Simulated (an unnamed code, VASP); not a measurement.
# Two plane-wave programs on YbH3

```
Yb H
1.0
     0.00000    2.58749    2.58749
     2.58749    0.00000    2.58749
     2.58749    2.58749    0.00000
Yb H
1 3
Direct
  0.00000 0.00000 0.00000
  0.50000 0.50000 0.50000
  0.25000 0.25000 0.25000
  0.75000 0.75000 0.75000
```

Change from the starting cell: volume scaled by 0.98.

Alike in both runs: task single point; functional PBE; k mesh 9 × 9 × 9; occupations fermi-dirac, width 0.05 eV; collinear spin, ferromagnetic start.

```csv
,VASP,unnamed code
version,VASP 6.6.1,unnamed code
potentials or method,"VASP PAW PBE potentials, release 64 (Yb, H)",unnamed-code PAW
plane-wave cutoff (eV),520,420
valence electrons in the cell,27,27
```

```tsv
	VASP	unnamed code	unnamed code less VASP
gap on the k mesh at the Fermi level (eV)	none	none	-
pressure (GPa)	-4.1	-4.1	-0.01
net moment per atom (μB)	0.04	0.04	-0.001
size of the moment on the site where the two differ most (μB)	0.16	0.15	-0.005
```

Site moments also hang on the region over which each program counts them. A gap of «none» marks a metal or a gap that the smearing closes.

Caveats: spin-orbit coupling is left out, which moves the levels of the heavy elements; without U or exact exchange the f levels are misplaced, which can close gaps and shift moments and volumes. The state reached can hang on the start; a lower one may exist.

How long it took:

|  | VASP | unnamed code |
| --- | --- | --- |
| wall time | not given | 2.6 s |
| run on | 1 core | 2 threads |
| processor | Intel Xeon Platinum 8488C (Sapphire Rapids) | Arm Neoverse V2 |
| launch command | `mpirun -np 1 vasp_std > vasp.out` | `dft run input.yaml --threads 2 --pin off --max-ram 5120MiB --backend cpu --events-out ev --progress --plain --runs-dir out` |

Each time is that of a single run on a shared host, so it is rough. A run may also have computed things that aren't shown. The unnamed code was a development build. These times show the scale of the cost.
